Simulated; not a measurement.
Crystal: NdAs.

```
Nd As
1.0
     0.00000    2.97900    2.97900
     2.97900    0.00000    2.97900
     2.97900    2.97900    0.00000
Nd As
1 1
Direct
  0.00000 0.00000 0.00000
  0.50000 0.50000 0.50000
```

Alike in all runs: program unnamed; functional PBE; potentials or basis built-in PAW; cutoff 420 eV (not typed: the program's choice for these potentials); k mesh 8 × 8 × 8; occupations fermi-dirac, width 0.05 eV.

The same cell was started in several ways:

| start | free energy over the lowest (meV/atom) | net moment (μB) | site or absolute moments (μB) | gap |
| --- | --- | --- | --- | --- |
| collinear spin, ferromagnetic start of up to 3 μB | 0.0 | 3.00 | Nd +3.04; As -0.11 | - |
| no spin polarisation | 884.1 | - | - | none (metal or under the smearing width) |
| collinear spin, random start of up to 3.48 μB | 0.0 | -3.00 | Nd -3.04; As +0.11 | - |

Allowing spin polarisation gains 884 meV/atom. A still lower state may exist.

Caveats: without U or exact exchange the f levels are misplaced, which can close gaps and shift moments and volumes; the magnetic or orbital state may not be the lowest (some runs); spin-orbit coupling is left out, which moves the levels of the heavy elements (some runs).

Run times: 3 timed runs behind this (PBE single point; inputs of 2 atoms) needed 1.9 to 16 s of wall time each, on 2 threads of Arm Neoverse V1. Launch command: `dft run input.yaml --threads 2 --pin off --max-ram 5632MiB --backend cpu --events-out ev --progress --plain --runs-dir out`. The hosts were shared with other jobs. The program was a development build.
